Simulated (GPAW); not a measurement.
# Cu (Fm-3m) in GPAW: notebook

The runs below take Cu through relaxation of cell and atoms, with PBEsol.

All numbers are computed with GPAW 26.7.0; they aren't measurements. Logs are shortened: lines on timing, memory, paths and dates and some standing lists are left out, and cuts for length are marked. The log counts tension as positive stress, the text compression.

### Step 1. The crystal as given

Symmetry: Fm-3m, No. 225, cubic system. Conventional cell: a = 3.615 Å, b = 3.615 Å, c = 3.615 Å, α = 90.00°, β = 90.00°, γ = 90.00°. Cu (site symmetry m-3m) is surrounded by 12 Cu at 2.56 Å.

### Step 2. Relaxation of cell and atoms, PBEsol, target pressure 5 GPa, at which the enthalpy is minimised

run.py

```python
from ase import Atoms
from ase.filters import FrechetCellFilter
from ase.io import write
from ase.optimize import BFGS
from ase.units import GPa
from gpaw import GPAW, PW, setup_paths

setup_paths.insert(0, '.')

atoms = Atoms(['Cu'],
              cell=[[0.0, 1.8075, 1.8075],
                    [1.8075, 0.0, 1.8075],
                    [1.8075, 1.8075, 0.0]],
              scaled_positions=[[0.0, 0.0, 0.0]],
              pbc=True)

calc = GPAW(mode=PW(600),
            xc='PBEsol',
            kpts={'size': (13, 13, 13), 'gamma': True},
            occupations={'name': 'fermi-dirac', 'width': 0.05},
            nbands=14,
            convergence={'density': 1e-05, 'forces': 0.0001},
            maxiter=150,
            txt='gpaw.txt')
atoms.calc = calc
opt = BFGS(FrechetCellFilter(atoms, scalar_pressure=5 * GPa), trajectory='relax.traj', logfile='-')
done = opt.run(fmax=0.02, steps=60)
calc.write('gs.gpw')
write('result.traj', atoms)
print('Converged:', done)
print('Cell:', atoms.cell.cellpar().round(4))
print('Volume:', round(atoms.get_volume(), 4))
print(atoms.get_scaled_positions().round(5))
```

Potentials or basis: PAW data sets generated in the run's folder for this functional, pw.

Started as:

```sh
$ gpaw-setup -f PBEsol Cu
$ OMP_NUM_THREADS=1 python run.py
```

gpaw.txt:

```text
__  _  _
 | _ |_)|_||  |
 |__||  | ||/\| - 26.7.0

Input parameters:
  mode=PW(ecut=600.0),
  convergence={'density': 1e-05, 'forces': 0.0001},
  kpts=MonkhorstPack(size=(13, 13, 13), gamma=True),
  maxiter=150,
  nbands=14,
  occupations=Occupations(name='fermi-dirac', width=0.05),
  xc=XC(name='PBEsol')

Diagonalizing LCAO Hamiltonian
Converting LCAO to pw mode

       Cu

Atoms  # Å, Bohr magnetons
|   | symbol |        x |        y |        z |    initial magnetic moments |
|---|--------|----------|----------|----------|-----------------------------|
| 0 |     Cu | 0.000000 | 0.000000 | 0.000000 | ( 0.0000,  0.0000,  0.0000) |

Unit cell  # Å
| periodic |        x |        y |        z |  lengths |    angles |
|----------|----------|----------|----------|----------|-----------|
|      yes | 0.000000 | 1.807500 | 1.807500 | 2.556191 | 60.000000 |
|      yes | 1.807500 | 0.000000 | 1.807500 | 2.556191 | 60.000000 |
|      yes | 1.807500 | 1.807500 | 0.000000 | 2.556191 | 60.000000 |

Number of symmetries: 48
Symmetry operations  # r_c * U_cc + t_c -> r_c
|    | kind |            matrix            |
|----|------|------------------------------|
|  0 |  σ   |  1, 0, 0,  1, 0,-1,  1,-1, 0 |
|  1 |  C2  |  1, 0, 0,  1,-1, 0,  1, 0,-1 |
|  2 |  E   |  1, 0, 0,  0, 1, 0,  0, 0, 1 |
|  3 |  σ   |  1, 0, 0,  0, 0, 1,  0, 1, 0 |
|  4 |  C4  |  1, 0,-1,  1, 0, 0,  1,-1, 0 |
|  5 |  S6  |  1, 0,-1,  1,-1, 0,  1, 0, 0 |
|  6 |  σ   |  1, 0,-1,  0, 1,-1,  0, 0,-1 |
|  7 |  C3  |  1, 0,-1,  0, 0,-1,  0, 1,-1 |
|  8 |  S6  |  1,-1, 0,  1, 0, 0,  1, 0,-1 |
|  9 |  C4  |  1,-1, 0,  1, 0,-1,  1, 0, 0 |
| 10 |  C3  |  1,-1, 0,  0,-1, 1,  0,-1, 0 |
| 11 |  σ   |  1,-1, 0,  0,-1, 0,  0,-1, 1 |
| 12 |  σ   |  0, 1, 0,  1, 0, 0,  0, 0, 1 |
| 13 |  C4  |  0, 1, 0,  0, 1,-1, -1, 1, 0 |
[... 182 lines left out ...]
|          2 |         4.832 |     2.000 |
|          3 |         4.832 |     2.000 |
|          4 |         5.660 |     2.000 |
|          5 |         5.660 |     2.000 |
|          6 |        30.906 |     0.000 |
|          7 |        33.250 |     0.000 |
|          8 |        33.250 |     0.000 |
|          9 |        33.250 |     0.000 |
|         10 |        35.455 |     0.000 |
|         11 |        35.455 |     0.000 |
|         12 |        35.455 |     0.000 |
|         13 |        39.367 |     0.000 |

No gap
No difference between direct/indirect transitions

Stress tensor  # eV/Ang^3
|        x |         y |         z |
|----------|-----------|-----------|
| 0.029591 |  0.000000 |  0.000000 |
| 0.000000 |  0.029591 | -0.000000 |
| 0.000000 | -0.000000 |  0.029591 |

Forces  # eV/Ang
|        x |       y |        z |
|----------|---------|----------|
| -0.00000 | 0.00000 | -0.00000 |  # Cu   0

Interpolating wave functions to new cell

       Cu

Atoms  # Å, Bohr magnetons
|   | symbol |         x |        y |         z |    initial magnetic moments |
|---|--------|-----------|----------|-----------|-----------------------------|
| 0 |     Cu | -0.000000 | 0.000000 | -0.000000 | ( 0.0000,  0.0000,  0.0000) |

Unit cell  # Å
| periodic |         x |         y |        z |  lengths |    angles |
|----------|-----------|-----------|----------|----------|-----------|
|      yes | -0.000000 |  1.789054 | 1.789054 | 2.530104 | 60.000000 |
|      yes |  1.789054 | -0.000000 | 1.789054 | 2.530104 | 60.000000 |
|      yes |  1.789054 |  1.789054 | 0.000000 | 2.530104 | 60.000000 |

Number of symmetries: 48
Symmetry operations  # r_c * U_cc + t_c -> r_c
|    | kind |            matrix            |
|----|------|------------------------------|
|  0 |  σ   |  1, 0, 0,  1, 0,-1,  1,-1, 0 |
|  1 |  C2  |  1, 0, 0,  1,-1, 0,  1, 0,-1 |
|  2 |  E   |  1, 0, 0,  0, 1, 0,  0, 0, 1 |
|  3 |  σ   |  1, 0, 0,  0, 0, 1,  0, 1, 0 |
|  4 |  C4  |  1, 0,-1,  1, 0, 0,  1,-1, 0 |
|  5 |  S6  |  1, 0,-1,  1,-1, 0,  1, 0, 0 |
|  6 |  σ   |  1, 0,-1,  0, 1,-1,  0, 0,-1 |
|  7 |  C3  |  1, 0,-1,  0, 0,-1,  0, 1,-1 |
|  8 |  S6  |  1,-1, 0,  1, 0, 0,  1, 0,-1 |
|  9 |  C4  |  1,-1, 0,  1, 0,-1,  1, 0, 0 |
| 10 |  C3  |  1,-1, 0,  0,-1, 1,  0,-1, 0 |
| 11 |  σ   |  1,-1, 0,  0,-1, 0,  0,-1, 1 |
| 12 |  σ   |  0, 1, 0,  1, 0, 0,  0, 0, 1 |
| 13 |  C4  |  0, 1, 0,  0, 1,-1, -1, 1, 0 |
[... 180 lines left out ...]
|          2 |         5.137 |     2.000 |
|          3 |         5.137 |     2.000 |
|          4 |         6.005 |     2.000 |
|          5 |         6.005 |     2.000 |
|          6 |        31.589 |     0.000 |
|          7 |        34.164 |     0.000 |
|          8 |        34.164 |     0.000 |
|          9 |        34.164 |     0.000 |
|         10 |        36.366 |     0.000 |
|         11 |        36.366 |     0.000 |
|         12 |        36.366 |     0.000 |
|         13 |        40.291 |     0.000 |

No gap
No difference between direct/indirect transitions

Stress tensor  # eV/Ang^3
|        x |         y |         z |
|----------|-----------|-----------|
| 0.000441 |  0.000000 |  0.000000 |
| 0.000000 |  0.000441 | -0.000000 |
| 0.000000 | -0.000000 |  0.000441 |

Forces  # eV/Ang
|        x |        y |        z |
|----------|----------|----------|
| -0.00000 | -0.00000 | -0.00000 |  # Cu   0

Interpolating wave functions to new cell

       Cu

Atoms  # Å, Bohr magnetons
|   | symbol |         x |         y |         z |    initial magnetic moments |
|---|--------|-----------|-----------|-----------|-----------------------------|
| 0 |     Cu | -0.000000 | -0.000000 | -0.000000 | ( 0.0000,  0.0000,  0.0000) |

Unit cell  # Å
| periodic |        x |        y |         z |  lengths |    angles |
|----------|----------|----------|-----------|----------|-----------|
|      yes | 0.000000 | 1.770446 |  1.770446 | 2.503788 | 60.000000 |
|      yes | 1.770446 | 0.000000 |  1.770446 | 2.503788 | 60.000000 |
|      yes | 1.770446 | 1.770446 | -0.000000 | 2.503788 | 60.000000 |

Number of symmetries: 48
Symmetry operations  # r_c * U_cc + t_c -> r_c
|    | kind |            matrix            |
|----|------|------------------------------|
|  0 |  σ   |  1, 0, 0,  1, 0,-1,  1,-1, 0 |
|  1 |  C2  |  1, 0, 0,  1,-1, 0,  1, 0,-1 |
|  2 |  E   |  1, 0, 0,  0, 1, 0,  0, 0, 1 |
|  3 |  σ   |  1, 0, 0,  0, 0, 1,  0, 1, 0 |
|  4 |  C4  |  1, 0,-1,  1, 0, 0,  1,-1, 0 |
|  5 |  S6  |  1, 0,-1,  1,-1, 0,  1, 0, 0 |
|  6 |  σ   |  1, 0,-1,  0, 1,-1,  0, 0,-1 |
|  7 |  C3  |  1, 0,-1,  0, 0,-1,  0, 1,-1 |
|  8 |  S6  |  1,-1, 0,  1, 0, 0,  1, 0,-1 |
|  9 |  C4  |  1,-1, 0,  1, 0,-1,  1, 0, 0 |
| 10 |  C3  |  1,-1, 0,  0,-1, 1,  0,-1, 0 |
| 11 |  σ   |  1,-1, 0,  0,-1, 0,  0,-1, 1 |
| 12 |  σ   |  0, 1, 0,  1, 0, 0,  0, 0, 1 |
| 13 |  C4  |  0, 1, 0,  0, 1,-1, -1, 1, 0 |
[... 180 lines left out ...]
|          2 |         5.458 |     2.000 |
|          3 |         5.458 |     2.000 |
|          4 |         6.369 |     2.000 |
|          5 |         6.369 |     2.000 |
|          6 |        32.301 |     0.000 |
|          7 |        35.114 |     0.000 |
|          8 |        35.114 |     0.000 |
|          9 |        35.114 |     0.000 |
|         10 |        37.320 |     0.000 |
|         11 |        37.320 |     0.000 |
|         12 |        37.320 |     0.000 |
|         13 |        41.250 |     0.000 |

No gap
No difference between direct/indirect transitions

Stress tensor  # eV/Ang^3
|         x |         y |         z |
|-----------|-----------|-----------|
| -0.034371 |  0.000000 | -0.000000 |
|  0.000000 | -0.034371 | -0.000000 |
| -0.000000 | -0.000000 | -0.034371 |

Forces  # eV/Ang
|        x |       y |       z |
|----------|---------|---------|
| -0.00000 | 0.00000 | 0.00000 |  # Cu   0

Interpolating wave functions to new cell

       Cu

Atoms  # Å, Bohr magnetons
|   | symbol |         x |         y |         z |    initial magnetic moments |
|---|--------|-----------|-----------|-----------|-----------------------------|
| 0 |     Cu | -0.000000 | -0.000000 | -0.000000 | ( 0.0000,  0.0000,  0.0000) |

Unit cell  # Å
| periodic |        x |        y |        z |  lengths |    angles |
|----------|----------|----------|----------|----------|-----------|
|      yes | 0.000000 | 1.772081 | 1.772081 | 2.506101 | 60.000000 |
|      yes | 1.772081 | 0.000000 | 1.772081 | 2.506101 | 60.000000 |
|      yes | 1.772081 | 1.772081 | 0.000000 | 2.506101 | 60.000000 |

Number of symmetries: 48
Symmetry operations  # r_c * U_cc + t_c -> r_c
|    | kind |            matrix            |
|----|------|------------------------------|
|  0 |  σ   |  1, 0, 0,  1, 0,-1,  1,-1, 0 |
|  1 |  C2  |  1, 0, 0,  1,-1, 0,  1, 0,-1 |
|  2 |  E   |  1, 0, 0,  0, 1, 0,  0, 0, 1 |
|  3 |  σ   |  1, 0, 0,  0, 0, 1,  0, 1, 0 |
|  4 |  C4  |  1, 0,-1,  1, 0, 0,  1,-1, 0 |
|  5 |  S6  |  1, 0,-1,  1,-1, 0,  1, 0, 0 |
|  6 |  σ   |  1, 0,-1,  0, 1,-1,  0, 0,-1 |
|  7 |  C3  |  1, 0,-1,  0, 0,-1,  0, 1,-1 |
|  8 |  S6  |  1,-1, 0,  1, 0, 0,  1, 0,-1 |
|  9 |  C4  |  1,-1, 0,  1, 0,-1,  1, 0, 0 |
| 10 |  C3  |  1,-1, 0,  0,-1, 1,  0,-1, 0 |
| 11 |  σ   |  1,-1, 0,  0,-1, 0,  0,-1, 1 |
| 12 |  σ   |  0, 1, 0,  1, 0, 0,  0, 0, 1 |
| 13 |  C4  |  0, 1, 0,  0, 1,-1, -1, 1, 0 |
[... 180 lines left out ...]
|          2 |         5.429 |     2.000 |
|          3 |         5.429 |     2.000 |
|          4 |         6.337 |     2.000 |
|          5 |         6.337 |     2.000 |
|          6 |        32.237 |     0.000 |
|          7 |        35.029 |     0.000 |
|          8 |        35.029 |     0.000 |
|          9 |        35.029 |     0.000 |
|         10 |        37.234 |     0.000 |
|         11 |        37.234 |     0.000 |
|         12 |        37.234 |     0.000 |
|         13 |        41.165 |     0.000 |

No gap
No difference between direct/indirect transitions

Stress tensor  # eV/Ang^3
|         x |         y |         z |
|-----------|-----------|-----------|
| -0.031063 |  0.000000 |  0.000000 |
|  0.000000 | -0.031063 |  0.000000 |
|  0.000000 |  0.000000 | -0.031063 |

Forces  # eV/Ang
|        x |        y |       z |
|----------|----------|---------|
| -0.00000 | -0.00000 | 0.00000 |  # Cu   0

# Writing to gs.gpw (mode='')
```

Wall time 60 s (1 thread of Arm Neoverse N1, shared host); peak memory 0.17 GiB.

Results:

| Property | Result |
| --- | --- |
| Free energy | -4.2291 eV |
| Relaxed volume | 11.13 Å³/atom |
| Relaxed cell | a = 2.506 Å, b = 2.506 Å, c = 2.506 Å, α = 60.00°, β = 60.00°, γ = 60.00° |
| Space group after relaxing (to 0.05 Å) | Fm-3m (No. 225) |
| Energy change on relaxing (the enthalpy is what falls) | +0.2 meV/atom |
| Ionic steps | 4 |
| Pressure after relaxing | 5.0 GPa |
| Band gap on the k mesh | none (metal or under the smearing width) |

The path:
| step | energy change (eV) | largest force (eV/Å) | pressure (GPa) | volume (Å³) |
| --- | --- | --- | --- | --- |
| 1 | 0.0000 | 0.0000 | -4.74 | 11.81 |
| 2 | -0.0051 | 0.0000 | -0.07 | 11.45 |
| 3 | 0.0013 | 0.0000 | 5.51 | 11.10 |
| 4 | 0.0002 | 0.0000 | 4.98 | 11.13 |

Final structure:
```yaml
crystal:
  lattice:
    - [0.00000, 1.77208, 1.77208]
    - [1.77208, 0.00000, 1.77208]
    - [1.77208, 1.77208, 0.00000]
  atoms:
    - { symbol: Cu, position: [0.00000, 0.00000, 0.00000] }
```

Levels at points of the mesh, in eV from the Fermi level:
| k point | band 3 | band 4 | band 5 | band 6 | band 7 | band 8 | band 9 | band 10 |
| --- | --- | --- | --- | --- | --- | --- | --- | --- |
| (0.00, 0.00, 0.00) | -3.39 | -3.39 | -2.49 | -2.49 | 23.41 | 26.21 | 26.21 | 26.21 |

Caveat: with these Cu and Au data sets, volumes or pressures lay over 1.5 % or 2 GPa off other programs in two to four cells of ten; the real-space grid changes only in steps as the cell moves.

### Step 3. Relaxation of cell and atoms, PBEsol, target pressure 10 GPa, at which the enthalpy is minimised

run.py, as its differences from that of step 2:

```diff
@@ -25,3 +25,3 @@
 atoms.calc = calc
-opt = BFGS(FrechetCellFilter(atoms, scalar_pressure=5 * GPa), trajectory='relax.traj', logfile='-')
+opt = BFGS(FrechetCellFilter(atoms, scalar_pressure=10 * GPa), trajectory='relax.traj', logfile='-')
 done = opt.run(fmax=0.02, steps=60)
```

Potentials or basis: PAW data sets generated in the run's folder for this functional, pw.

Started as:

```sh
$ gpaw-setup -f PBEsol Cu
$ OMP_NUM_THREADS=1 python run.py
```

gpaw.txt:

```text
__  _  _
 | _ |_)|_||  |
 |__||  | ||/\| - 26.7.0

Input parameters:
  mode=PW(ecut=600.0),
  convergence={'density': 1e-05, 'forces': 0.0001},
  kpts=MonkhorstPack(size=(13, 13, 13), gamma=True),
  maxiter=150,
  nbands=14,
  occupations=Occupations(name='fermi-dirac', width=0.05),
  xc=XC(name='PBEsol')

Diagonalizing LCAO Hamiltonian
Converting LCAO to pw mode

       Cu

Atoms  # Å, Bohr magnetons
|   | symbol |        x |        y |        z |    initial magnetic moments |
|---|--------|----------|----------|----------|-----------------------------|
| 0 |     Cu | 0.000000 | 0.000000 | 0.000000 | ( 0.0000,  0.0000,  0.0000) |

Unit cell  # Å
| periodic |        x |        y |        z |  lengths |    angles |
|----------|----------|----------|----------|----------|-----------|
|      yes | 0.000000 | 1.807500 | 1.807500 | 2.556191 | 60.000000 |
|      yes | 1.807500 | 0.000000 | 1.807500 | 2.556191 | 60.000000 |
|      yes | 1.807500 | 1.807500 | 0.000000 | 2.556191 | 60.000000 |

Number of symmetries: 48
Symmetry operations  # r_c * U_cc + t_c -> r_c
|    | kind |            matrix            |
|----|------|------------------------------|
|  0 |  σ   |  1, 0, 0,  1, 0,-1,  1,-1, 0 |
|  1 |  C2  |  1, 0, 0,  1,-1, 0,  1, 0,-1 |
|  2 |  E   |  1, 0, 0,  0, 1, 0,  0, 0, 1 |
|  3 |  σ   |  1, 0, 0,  0, 0, 1,  0, 1, 0 |
|  4 |  C4  |  1, 0,-1,  1, 0, 0,  1,-1, 0 |
|  5 |  S6  |  1, 0,-1,  1,-1, 0,  1, 0, 0 |
|  6 |  σ   |  1, 0,-1,  0, 1,-1,  0, 0,-1 |
|  7 |  C3  |  1, 0,-1,  0, 0,-1,  0, 1,-1 |
|  8 |  S6  |  1,-1, 0,  1, 0, 0,  1, 0,-1 |
[... 200 lines left out ...]
No gap
No difference between direct/indirect transitions

Stress tensor  # eV/Ang^3
|        x |         y |         z |
|----------|-----------|-----------|
| 0.029591 |  0.000000 |  0.000000 |
| 0.000000 |  0.029591 | -0.000000 |
| 0.000000 | -0.000000 |  0.029591 |

Forces  # eV/Ang
|        x |       y |        z |
|----------|---------|----------|
| -0.00000 | 0.00000 | -0.00000 |  # Cu   0

Interpolating wave functions to new cell

       Cu

Atoms  # Å, Bohr magnetons
|   | symbol |         x |        y |         z |    initial magnetic moments |
[... 255 lines left out ...]
|    | kind |            matrix            |
|----|------|------------------------------|
|  0 |  σ   |  1, 0, 0,  1, 0,-1,  1,-1, 0 |
|  1 |  C2  |  1, 0, 0,  1,-1, 0,  1, 0,-1 |
|  2 |  E   |  1, 0, 0,  0, 1, 0,  0, 0, 1 |
|  3 |  σ   |  1, 0, 0,  0, 0, 1,  0, 1, 0 |
|  4 |  C4  |  1, 0,-1,  1, 0, 0,  1,-1, 0 |
|  5 |  S6  |  1, 0,-1,  1,-1, 0,  1, 0, 0 |
|  6 |  σ   |  1, 0,-1,  0, 1,-1,  0, 0,-1 |
|  7 |  C3  |  1, 0,-1,  0, 0,-1,  0, 1,-1 |
|  8 |  S6  |  1,-1, 0,  1, 0, 0,  1, 0,-1 |
[... 202 lines left out ...]
Stress tensor  # eV/Ang^3
|         x |         y |         z |
|-----------|-----------|-----------|
| -0.068793 |  0.000000 |  0.000000 |
|  0.000000 | -0.068793 |  0.000000 |
|  0.000000 |  0.000000 | -0.068793 |

Forces  # eV/Ang
|       x |       y |        z |
|---------|---------|----------|
| 0.00000 | 0.00000 | -0.00000 |  # Cu   0

Interpolating wave functions to new cell

       Cu

Atoms  # Å, Bohr magnetons
|   | symbol |         x |        y |         z |    initial magnetic moments |
|---|--------|-----------|----------|-----------|-----------------------------|
| 0 |     Cu | -0.000000 | 0.000000 | -0.000000 | ( 0.0000,  0.0000,  0.0000) |

Unit cell  # Å
| periodic |        x |        y |         z |  lengths |    angles |
|----------|----------|----------|-----------|----------|-----------|
|      yes | 0.000000 | 1.757535 |  1.757535 | 2.485529 | 60.000000 |
|      yes | 1.757535 | 0.000000 |  1.757535 | 2.485529 | 60.000000 |
|      yes | 1.757535 | 1.757535 | -0.000000 | 2.485529 | 60.000000 |

Number of symmetries: 48
Symmetry operations  # r_c * U_cc + t_c -> r_c
|    | kind |            matrix            |
|----|------|------------------------------|
|  0 |  σ   |  1, 0, 0,  1, 0,-1,  1,-1, 0 |
|  1 |  C2  |  1, 0, 0,  1,-1, 0,  1, 0,-1 |
|  2 |  E   |  1, 0, 0,  0, 1, 0,  0, 0, 1 |
|  3 |  σ   |  1, 0, 0,  0, 0, 1,  0, 1, 0 |
|  4 |  C4  |  1, 0,-1,  1, 0, 0,  1,-1, 0 |
|  5 |  S6  |  1, 0,-1,  1,-1, 0,  1, 0, 0 |
|  6 |  σ   |  1, 0,-1,  0, 1,-1,  0, 0,-1 |
|  7 |  C3  |  1, 0,-1,  0, 0,-1,  0, 1,-1 |
|  8 |  S6  |  1,-1, 0,  1, 0, 0,  1, 0,-1 |
[... 149 lines left out ...]
SCF iterations
|iter     | |      energy | eigst |  dens |force |
|---------|-|-------------|-------|-------|------|
|iter:   1| |   -4.215282 | -3.47 |       |      |
|iter:   2| |   -4.215100 | -6.28 | -2.52 |      |
|iter:   3| |   -4.214772c| -5.30 | -2.60 |      |
|iter:   4| |   -4.214771c| -6.28 | -3.33 |      |
|iter:   5| |   -4.214773c| -5.79 | -3.50 |      |
|iter:   6| |   -4.214773c| -7.62c| -4.47 |      |
|iter:   7| |   -4.214773c| -8.38c| -4.57 |      |
|iter:   8| |   -4.214773c|-10.34c| -6.03c|      |
|iter:   9| |   -4.214773c|-10.66c| -6.43c|-25.35c|

Converged in 9 steps
Energy contributions relative to reference atoms: (reference = -44984.480490)

Energy contributions:
  Kinetic:         -11.676878
  Coulomb:           9.448744
  Zero:              0.064159
  External:          0.000000
  Xc:               -2.049428
  Entropy:          -0.002740
  Spinorbit:         0.000000
  ----------------------------
  Free energy:      -4.216143
  Extrapolated:     -4.214773
[... 25 lines left out ...]
Stress tensor  # eV/Ang^3
|         x |         y |         z |
|-----------|-----------|-----------|
| -0.062094 |  0.000000 | -0.000000 |
|  0.000000 | -0.062094 | -0.000000 |
| -0.000000 | -0.000000 | -0.062094 |

Forces  # eV/Ang
|        x |       y |       z |
|----------|---------|---------|
| -0.00000 | 0.00000 | 0.00000 |  # Cu   0

# Writing to gs.gpw (mode='')
```

It took 62 s on 1 thread of Arm Neoverse N1, shared host; peak memory 0.17 GiB.

What came out:

```yaml
Free_energy: -4.2161 eV
Relaxed_volume: 10.86 Å³/atom
Relaxed_cell: a = 2.486 Å, b = 2.486 Å, c = 2.486 Å, α = 60.00°, β = 60.00°, γ = 60.00°
Space_group_after_relaxing_to_0.05_Å: Fm-3m (No. 225)
Energy_change_on_relaxing_the_enthalpy_is_what_falls: +13.2 meV/atom
Ionic_steps: 4
Pressure_after_relaxing: 9.9 GPa
Band_gap_on_the_k_mesh: none (metal or under the smearing width)
```

Step by step:
```csv
step,energy change (eV),largest force (eV/Å),pressure (GPa),volume (Å³)
1,0.0000,0.0000,-4.74,11.81
2,-0.0034,0.0000,2.63,11.27
3,0.0168,0.0000,11.02,10.80
4,0.0132,0.0000,9.95,10.86
```

Final structure:
```xyz
1
Lattice="0.0000 1.7575 1.7575 1.7575 0.0000 1.7575 1.7575 1.7575 0.0000" Properties=species:S:1:pos:R:3 pbc="T T T"
Cu    0.0000    0.0000    0.0000
```

Caveat: with these Cu and Au data sets, volumes or pressures lay over 1.5 % or 2 GPa off other programs in two to four cells of ten; the real-space grid changes only in steps as the cell moves.

(Continued in part 2 of 2.)
